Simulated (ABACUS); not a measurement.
Crystal: SnP.

```
Sn P
1.0
    -1.92034    1.92034    3.03504
     1.92034   -1.92034    3.03504
     1.92034    1.92034   -3.03504
Sn P
1 1
Cartesian
  0.0000 0.0000 0.0037
  0.0000 0.0000 3.4684
```

The cell comes from a database or a generator and needn't be the stable form of this composition.

| Item | Value |
| --- | --- |
| Program | ABACUS 3.10.1 |
| Task | single point |
| Functional | PBE |
| Potentials or basis | PseudoDojo NC SR 0.4.1 PBE standard |
| Cutoff | 993 eV |
| Density cutoff | 3973 eV |
| Basis | plane waves |
| k mesh | 10 × 10 × 10 |
| Occupations | fermi-dirac, width 0.05 eV |
| Spin | no spin polarisation |

On this cell: pressure 1.6 GPa; largest force 0.134 eV/Å; band gap on the k mesh none (metal or under the smearing width).

The same run follows on a disturbed copy (atoms moved at random, drawn with an rms of 0.05 Å):

```
Sn P
1.0
    -1.92034    1.92034    3.03504
     1.92034   -1.92034    3.03504
     1.92034    1.92034   -3.03504
Sn P
1 1
Direct
  0.98852 0.01258 0.00128
  0.57752 0.56686 0.99011
```

Q: What changes?

A: The energy (extrapolated to zero smearing) moves by +13.8 meV/atom; pressure 2.3 GPa; largest force 0.518 eV/Å; band gap on the k mesh none (metal or under the smearing width).

Forces in eV/Å, atoms in the order of the input:
```
Sn  -0.317  0.170  0.373
P    0.317 -0.170 -0.373
```

Stress tensor (GPa, compression positive):
```
 1.86 -0.55 -0.22
-0.55  1.88  0.11
-0.22  0.11  3.24
```

Timing: of two timed runs behind this (PBE single point; inputs of 2 atoms), the shorter needed 71 s of wall time and the longer 5.3 min, on 4 MPI ranks of Intel Xeon Platinum 8259CL (Skylake/Cascade Lake). Launch command: `OMP_NUM_THREADS=1 mpirun -np 4 abacus > log`. The hosts were shared with other jobs.
